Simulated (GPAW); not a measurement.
NiPt:

```
Pt Ni
1.0
     2.70994    0.00000    0.00000
     0.00000    2.70994    0.00000
     0.00000    0.00000    3.57832
Pt Ni
1 1
Cartesian
  0.0000 0.0000 0.0000
  1.3550 1.3550 1.7892
```

The cell comes from a database or a generator and needn't be the stable form of this composition.

```yaml
Program: GPAW 26.7.0
Task: relaxation of cell and atoms
Functional: PBEsol
Dispersion: D4
Potentials_or_basis: PAW data sets generated in the run's folder for this functional
Cutoff: 600 eV
Basis: pw
k_mesh: 7 × 7 × 5
Occupations: fermi-dirac, width 0.05 eV
Spin: collinear spin, ferromagnetic start
Starting_moments: "[0.0, 1.0] μB"
```

At the start: pressure -7.8 GPa; volume 13.14 Å³/atom.

**Question.** How do energy, volume and symmetry change on relaxing?

**Answer.** Over 7 steps the energy falls by 14.0 meV/atom and the volume is 12.73 Å³/atom (-3.1 %); space group P4/mmm (No. 123, to 0.05 Å); moment 0.94 μB per cell.

The path:
| step | energy change (eV) | largest force (eV/Å) | pressure (GPa) | volume (Å³) |
| --- | --- | --- | --- | --- |
| 1 | 0.0000 | 0.0000 | -7.77 | 26.28 |
| 2 | -0.0152 | 0.0000 | -4.79 | 25.92 |
| 3 | -0.0247 | 0.0000 | 0.75 | 25.35 |
| 4 | -0.0252 | 0.0000 | 0.37 | 25.39 |
| 5 | -0.0272 | 0.0000 | -0.69 | 25.50 |
| 6 | -0.0279 | 0.0000 | -0.55 | 25.50 |
| 7 | -0.0280 | 0.0000 | -0.13 | 25.46 |

Final structure:
```cif
data_structure
_symmetry_space_group_name_H-M 'P 1'
_symmetry_Int_Tables_number 1
_cell_length_a 2.6566
_cell_length_b 2.6566
_cell_length_c 3.6078
_cell_angle_alpha 90.000
_cell_angle_beta 90.000
_cell_angle_gamma 90.000
_cell_volume 25.46
loop_
_atom_site_label
_atom_site_type_symbol
_atom_site_fract_x
_atom_site_fract_y
_atom_site_fract_z
_atom_site_occupancy
Pt1 Pt 0.00000 0.00000 0.00000 1
Ni1 Ni 0.50000 0.50000 0.50000 1
```

Caveat: each step starts from the last one's moments, so a moment once lost doesn't come back; the stock nickel data set gives pressures a few GPa off other programs; the real-space grid changes only in steps as the cell moves; pairwise dispersion overbinds metals, which lowers pressure and volume.

The PBEsol+D4 cell relaxation behind this (2 atoms in its input) took 2.9 min of wall time on one thread of Intel Xeon Platinum 8375C (Ice Lake). The host was shared, so the time is rough.
